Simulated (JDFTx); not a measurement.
**Fe in JDFTx: the effect of Hubbard term**

The system is Fe.

```
Fe
1.0
    -1.44300    1.44300    1.44300
     1.44300   -1.44300    1.44300
     1.44300    1.44300   -1.44300
Fe
1
Direct
  0.00000 0.00000 0.00000
```

Alike in all runs:

```yaml
Program: JDFTx 1.7.0 (patched build)
Task: density of states
Functional: PBE
Potentials_or_basis: PseudoDojo-SR-PBE-0.5-standard with smoothed tails
Cutoff: 1225 eV
Density_cutoff: 4898 eV
k_mesh: 13 × 13 × 13
Occupations: fermi-dirac, width 0.05 eV
Spin: collinear spin, ferromagnetic start
Starting_moments: "[3.0] μB"
Local_potential_set_to_-Z/r_beyond: 6 bohr
Density_cutoff_over_wavefunction_cutoff: 4
Max_SCF_steps: 100
SCF_threshold_on_the_energy: 1e-08 Ha
Solver_of_the_electrons: scf
Further_solve_for_the_empty_bands: yes
```

| Hubbard term | pressure (GPa) | moment (μB) |
| --- | --- | --- |
| none | -5.0 | 2.46 |
| Fe d U = 1 eV | 0.3 | 2.63 |
| Fe d U = 2 eV | 1.9 | 2.65 |
| Fe d U = 3 eV | 3.9 | 2.65 |
| Fe d U = 4 eV | 6.8 | 2.65 |
| Fe d U = 6 eV | ? | ? |
| Fe d U = 8 eV | 24.6 | 2.68 |

Q: What does the run with Hubbard term Fe d U = 6 eV give?

A: Pressure 21.8 GPa; moment 2.68 μB.

Worked out: A parabola through the other rows of the pressure, of slope 4.19 GPa per eV there, gives 15.3 GPa, against the run's 21.8. The moment follows no smooth curve through the other rows.

Caveats: the U is typed as a test and isn't derived for this compound (some runs).

Cost: 7 timed runs behind this needed 92 s to 1.7 min of wall time each (median 96 s), on one thread of Arm Neoverse V1. Launch command: `jdftx -c 1 -i Fe.in -o Fe.out`. The hosts were shared with other jobs, which can slow a run.
